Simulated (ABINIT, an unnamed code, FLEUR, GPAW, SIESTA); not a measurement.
**TePd: programs and potentials compared**

```
Te Pd
1.0
     4.15210    0.00000    0.00000
    -2.07605    3.59582    0.00000
     0.00000    0.00000    5.67190
Te Pd
2 2
Direct
  0.66944 0.33727 0.74893
  0.33547 0.66746 0.24351
  0.01528 0.01172 0.50876
  0.98641 0.00465 0.00052
```

Atoms were shifted at random by some hundredths of an Å from the given cell, which wasn't relaxed again for these runs.

Alike in all runs: task single point; functional PBEsol; k mesh 7 × 7 × 5; occupations fermi-dirac, width 0.05 eV; no spin polarisation; no spin-orbit coupling. Pressure is positive in compression and, in plane waves, holds the error of the finite cutoff.

```csv
program and potentials,plane-wave cutoff (eV),notes,pressure (GPa),largest force (eV/Å),energy over the undisturbed cell (meV/atom)
"unnamed code, all-electron LAPW, scalar-relativistic",-,-,-0.47,0.426,-
"ABINIT, PseudoDojo NC SR PBEsol v0.4.1 standard",1116,17 valence electrons an atom on average,-0.10,0.438,-
"FLEUR, all-electron, FLAPW",-,-,-,0.427,6.27
"GPAW, PAW data sets generated for this functional",600,11 valence electrons an atom on average,?,?,-
"SIESTA, files PseudoDojo sr-pbesol-0.4.1-standard, DZP (energy shift 0.003 Ry; two zetas on semicore shells)",-,atomic basis; 17 valence electrons an atom on average,1.91,0.538,8.24
```

**Question.** Estimate from the other rows what the run with GPAW, PAW data sets generated for this functional gave.

**Answer.** Pressure -0.87 GPa; largest force 0.420 eV/Å. The other rows, which needn't bracket it: pressure -0.47 to 1.91; largest force 0.426 to 0.538; energy over the undisturbed cell 6.27 to 8.24.

Wall time with 4 atoms in the input: PBEsol single point in the unnamed code, 3.8 min on 2 threads. The hosts were shared, and the unnamed code was a development build.
